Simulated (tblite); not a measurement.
Settings test, tblite on AlAs

Simulated with tblite 0.8.0. This is a test of settings. The cell began as a database structure and was relaxed with r2SCAN in plane waves (unnamed code). All runs are without spin polarisation.

Space group P6_3mc (No. 186), hexagonal; conventional cell a = 4.006 Å, c = 6.586 Å, 22.89 Å³ an atom. Al has 4 As at 2.46–2.47 Å; As has 4 Al at 2.46–2.47 Å.

The base run uses GFN2-xTB on a cluster of 72 atoms.

```python
import json
from ase import Atoms
from ase.build import make_supercell
from ase.units import Bohr, GPa, Hartree
from tblite.interface import Calculator

atoms = Atoms(['Al', 'Al', 'As', 'As'],
              cell=[[4.00630288, 0.0, 0.0], [-2.00315144, 3.46956007, 0.0], [0.0, 0.0, 6.58642995]],
              scaled_positions=[[0.333333333, 0.666666667, 0.000819934], [0.666666667, 0.333333333, 0.500819934], [0.333333333, 0.666666667, 0.375180066], [0.666666667, 0.333333333, 0.875180066]],
              pbc=True)
cluster = make_supercell(atoms, [[3, 0, 0], [0, 3, 0], [0, 0, 2]])
calc = Calculator('GFN2-xTB', cluster.numbers, cluster.positions / Bohr, lattice=cluster.cell[:] / Bohr, periodic=cluster.pbc)
calc.set('temperature', 0.02 / Hartree)
calc.set('max-iter', 150)
res = calc.singlepoint()
levels = res.get('orbital-energies') * Hartree
nv = round(res.get('orbital-occupations').sum() / 2)
cells = len(cluster) // len(atoms)
out = {'energy_per_cell': res.get('energy') * Hartree / cells, 'homo': levels[nv - 1], 'lumo': levels[nv],
       'stress': (-res.get('virial') * Hartree / cluster.get_volume() / GPa).tolist(), 'charges': res.get('charges')[:len(atoms)].tolist(), 'electrons': 2 * nv / cells}
json.dump(out, open('results.json', 'w'))
for key, value in out.items():
    print(key, value)
```

Command: `python run.py`. It took 7.2 s on 1 thread of Arm Neoverse V2, on a shared host, peak memory 0.15 GiB.

It converged with a gap of 1.86 eV and a pressure of 3.58 GPa (positive in compression). xTB was fitted to molecules, so gaps, charges and pressures of solids can be far off.

Each further run moved one setting: temperature (electronic temperature in eV); mixer-damping (damping of the charge mixer); max-iter (limit on cycles); cluster (size of the cluster in conventional cells). Changes are from the base run, which isn't itself converged in every setting; energies of another Hamiltonian, functional, basis or charge aren't compared, and those at a high electronic temperature are mostly its entropy term.

```csv
setting,how it ended,gap change (eV),energy change (meV/atom),pressure change (GPa),time (s)
temperature = 0.1,converged,0.00,0.0,0.00,7.2
mixer-damping = 0.1,converged,0.00,0.0,0.00,7.4
temperature = 0.3,converged,0.01,-7.0,0.00,7.3
max-iter = 2 (poor on purpose),not converged,–,–,–,5.5
cluster = 1x1x1 (poor on purpose),converged,1.28,2218.2,15.63,0.79
```

temperature = 0.1 changes nothing that matters here. mixer-damping = 0.1 changes nothing that matters here. With max-iter = 2 the cycle ended unconverged.

The end of the log, shortened, for max-iter = 2:

```
------------------------------------------------------------
  cycle        total energy    energy error   density error
------------------------------------------------------------
      1     -118.0774442066  -1.1880303E+02   3.4797669E-01
      2     -122.4000124229  -4.3225682E+00   2.2924913E-01
------------------------------------------------------------
 total:                                   4.992 sec
tblite.exceptions.TBLiteRuntimeError: SCF not converged in 2 cycles
```

Spin-orbit coupling is left out.
